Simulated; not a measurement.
TiZn: strain energy, fitted

TiZn, Pm-3m, a = 3.145 Å. The structure is a Materials Project entry; whether it is the stable form wasn't checked. The program: PBE, PAW, 420 eV, Γ-centred 14×14×14 mesh on 2 atoms, Gaussian smearing 0.10 eV; no spin polarisation. Series: biaxial strain in the a-b plane, c and atoms relaxed; x is the strain in per cent. y is the free energy over the unstrained cell, V0 = 15.559 Å³/atom.

```tsv
x (%)	y (meV/atom)
-3.0	6.29
-1.5	1.80
0.0	0.00
1.5	1.99
3.0	7.85
4.5	?
```

Q: Fit y = c2 x² + c3 x³ to the other rows, turn c2 into a modulus, and predict the missing energy.

A: Least squares on the rows shown. y = 0.78889 x² + 0.028877 x³. In eV per unit strain² c2 is 7.889; M is the biaxial modulus (E = M V0 ε²): 7.889 × 160.2 / (15.559) = 81 GPa. With a term in x⁴ added, the coefficient of x² becomes 0.8611, 9 % more, which shows how far this figure hangs on the form. At x = 4.5 the fit asked for gives 18.61 meV/atom. The run gave 16.90 meV/atom, so the fit is 1.71 meV/atom too high, 10 % of the span of the series, against an rms of 0.09 meV/atom on the fitted rows. The row lies outside the fitted range. With a term in x⁴ added, a fit to the same known rows predicts 16.63 meV/atom, so most of the miss is curvature that the known rows already hold.

Wall-clock times with 2 atoms in the input, where recorded: PBE single point, 3.5 s; PBE cell relaxation (5 runs), 85 s to 1.7 min each. They ran on one thread (processor not recorded). Each time covers all that its run computed. The program was a development build.
